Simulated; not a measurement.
# Li4HN: the band gap up the ladder of functionals

The task here is to estimate one member of a computed series from the others.

The runs shown are made with an electronic-structure code. PAW datasets, plane waves. Spin-unpolarised throughout; all numbers are computed.

## The cell

The cell was relaxed beforehand with r2SCAN.

Space group I4_1/a (No. 88), tetragonal; a = 4.832 Å, c = 9.832 Å in the conventional setting, 9.56 Å³ an atom. Near Li stand 1 H at 1.93 Å and 2 N at 2.01–2.06 Å and 1 Li at 2.16 Å; near H stand 4 Li at 1.93 Å; near N stand 8 Li at 2.01–2.06 Å.

Coordinates:

```cif
data_structure
_symmetry_space_group_name_H-M 'P 1'
_symmetry_Int_Tables_number 1
_cell_length_a 5.9868
_cell_length_b 5.9868
_cell_length_c 5.9868
_cell_angle_alpha 132.399
_cell_angle_beta 132.399
_cell_angle_gamma 69.599
_cell_volume 114.78
loop_
_atom_site_label
_atom_site_type_symbol
_atom_site_fract_x
_atom_site_fract_y
_atom_site_fract_z
_atom_site_occupancy
Li1 Li 0.70145 0.59983 0.48643 1
Li2 Li 0.34983 0.36339 0.39837 1
Li3 Li 0.11339 0.21502 0.51357 1
Li4 Li 0.96502 0.95145 0.60163 1
Li5 Li 0.04855 0.65017 0.01357 1
Li6 Li 0.40017 0.88661 0.10163 1
Li7 Li 0.63661 0.03498 0.98643 1
Li8 Li 0.78498 0.29855 0.89837 1
H1 H 0.25000 0.75000 0.50000 1
H2 H 0.50000 0.50000 0.00000 1
N1 N 0.75000 0.25000 0.50000 1
N2 N 0.00000 0.00000 0.00000 1
```

The first run:

File input.yaml:

```yaml
crystal:
  lattice:
    - [-2.4159588364, 2.4159588364, 4.9160685602]
    - [2.4159588364, -2.4159588364, 4.9160685602]
    - [2.4159588364, 2.4159588364, -4.9160685602]
  atoms:
    - { symbol: Li, position: [0.7014513454, 0.5998263235, 0.4864347466] }
    - { symbol: Li, position: [0.3498263235, 0.363391577, 0.3983749781] }
    - { symbol: Li, position: [0.113391577, 0.2150165989, 0.5135652534] }
    - { symbol: Li, position: [0.9650165989, 0.9514513454, 0.6016250219] }
    - { symbol: Li, position: [0.0485486546, 0.6501736765, 0.0135652534] }
    - { symbol: Li, position: [0.4001736765, 0.886608423, 0.1016250219] }
    - { symbol: Li, position: [0.636608423, 0.0349834011, 0.9864347466] }
    - { symbol: Li, position: [0.7849834011, 0.2985486546, 0.8983749781] }
    - { symbol: H, position: [0.25, 0.75, 0.5] }
    - { symbol: H, position: [0.5, 0.5, 0.0] }
    - { symbol: "N", position: [0.75, 0.25, 0.5] }
    - { symbol: "N", position: [0.0, 0.0, 0.0] }
kpoints:
  mp_grid: { grid: [8, 8, 8] }
  band_path:
    path:
      - [[0.0, 0.0, 0.0], [-8.493511031149e-18, 8.493511031149e-18, 0.5], [0.25, 0.25, 0.25], [-2.036104967608e-17, 0.5, 2.036104967608e-17], [0.0, 0.0, 0.0], [0.5, 0.5, -0.5], [0.3103786234585, 0.6896213765415, -0.3103786234585]]
      - [[-0.3103786234585, 0.3103786234585, 0.3103786234585], [0.0, 0.0, 0.0]]
      - [[-8.493511031149e-18, 8.493511031149e-18, 0.5], [-0.1207572469171, 0.1207572469171, 0.5]]
      - [[0.5, 0.5, -0.1207572469171], [0.5, 0.5, -0.5]]
    npoints: 10
hamiltonian:
  xc: pbe
scf:
  occupations: { method: fermi_dirac, width: 0.02 }
  n_extra_bands: 7
output:
  forces: true
  stress: true
  eigenvalues: true
```

The run is started by

```console
$ dft run input.yaml --threads 4 --pin off --max-ram 7372MiB --backend cpu --events-out ev --progress --plain --runs-dir out
```

Among the steps run: Band structure with PBE; r2SCAN at the same geometry; HSE06 at the same geometry; PBE0 at the same geometry; Single point with LDA; DDH-PBE0 at the same geometry; Single point with r2SCAN0.

One table of the session follows, with a row left open; its other results are not shown here.

| level | gap (eV) |
| --- | --- |
| PBE | 2.05 |
| r2SCAN | 2.47 |
| HSE06 | 3.01 |
| PBE0 | 3.71 |
| LDA | 1.98 |
| DDH-PBE0 | 3.32 |
| r2SCAN0 | ? |

Estimate the missing values for r2SCAN0.

The run gave: gap (eV): 4.01. In the column «gap (eV)» it is the highest.

Meshes: PBE 8×8×8, r2SCAN 8×8×8, HSE06 4×4×4, PBE0 4×4×4, LDA 8×8×8, DDH-PBE0 4×4×4, r2SCAN0 4×4×4

What this shows: The gap runs from 1.98 eV (LDA) to 4.01 eV (r2SCAN0). Against HSE06, PBE is short by 0.96 eV, at 68 % of it, and r2SCAN 82 %. PBE0 lies 0.70 eV above HSE06, which differs from it by screening the long-range exchange.

Caveats from the session: Warnings in the runs' records: stress scf threshold loose, stress exchange threshold loose.

Time and hardware: 7 timed runs behind this (inputs of 12 atoms) took 6.1 s to 2.5 min of wall time each (median 96 s), on 4 threads of Intel Xeon Platinum 8259CL (Skylake/Cascade Lake). Among them: LDA single point, 6.1 s; r2SCAN single point, 8.6 s; PBE band structure, 9.2 s; HSE06 single point, 96 s; r2SCAN0 single point, 2.3 min; PBE0 single point, 2.5 min. The times give a sense of scale, and aren't a controlled comparison. The hosts were shared with other jobs. The program was a development build.
